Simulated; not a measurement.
ThGe2Rh2 under changes of volume

One of the cells (18.327 Å³/atom); the others are scaled copies at fixed shape and fractional positions:

```xyz
5
Lattice="-2.1290 2.1290 5.0543 2.1290 -2.1290 5.0543 2.1290 2.1290 -5.0543" Properties=species:S:1:pos:R:3 pbc="T T T"
Th    0.0000    0.0000    0.0000
Rh    2.1290    0.0000    2.5271
Rh    0.0000    2.1290    2.5271
Ge    0.0000    0.0000    6.3178
Ge    0.0000    0.0000    3.7907
```

| Property | Result |
| --- | --- |
| Program | unnamed code |
| Functional | r2SCAN |
| Dispersion | D3(BJ) |
| Potentials or basis | built-in PAW earlier set |
| Cutoff | 640 eV |
| Density cutoff | 5120 eV |
| k mesh | 9 × 9 × 9 |
| Occupations | gaussian, width 0.1 eV |
| Spin | no spin polarisation |

| volume (Å³/atom) | energy over the lowest point (meV/atom) | pressure (GPa) | largest force (eV/Å) |
| --- | --- | --- | --- |
| 17.249 | 16.95 | 7.8 | 0.698 |
| 17.609 | 4.12 | 3.7 | 0.535 |
| 17.968 | 0.00 | 0.0 | 0.387 |
| 18.327 | 3.65 | -3.2 | 0.250 |
| 18.687 | ? | ? | ? |
| 19.046 | 31.06 | -8.8 | 0.011 |

Task: What does the run at 18.687 Å³/atom give?

Result: Energy over the lowest point 14.25 meV/atom; pressure -6.2 GPa; largest force 0.126 eV/Å.

Worked out: A Birch-Murnaghan fit of order 3 (a polynomial in V^(-2/3)) to the other rows has its minimum at 17.97 Å³/atom with B0 = V·E''(V) = 173 GPa and B' = 4.6 at fixed shape and positions, which overstates the stiffness. It gives 14.26 meV/atom at 18.687 Å³/atom, against the run's 14.25, and -dE/dV = -6.2 GPa, against -6.2.

Energies are extrapolated to zero smearing.

Caveats: the magnetic or orbital state may not be the lowest; the cell's inner coordinates are idealised or old, which leaves forces on the atoms; pairwise dispersion overbinds metals, which lowers pressure and volume; the PAW data sets come from PBE, with cores solved anew for the run's functional, which leaves a small shift of forces and pressure; the dispersion damping was fitted for another functional or another form of the correction.

Timing: 6 timed runs behind this (r2SCAN+D3(BJ) single point; inputs of 5 atoms) took 36 to 48 s of wall time each (median 39 s), on 2 threads of Arm Neoverse V2. Launch command: `dft run input.yaml --threads 2 --pin off --max-ram 5120MiB --backend cpu --events-out ev --progress --plain --runs-dir out`. The hosts were shared, so the times are rough. The program was a development build.
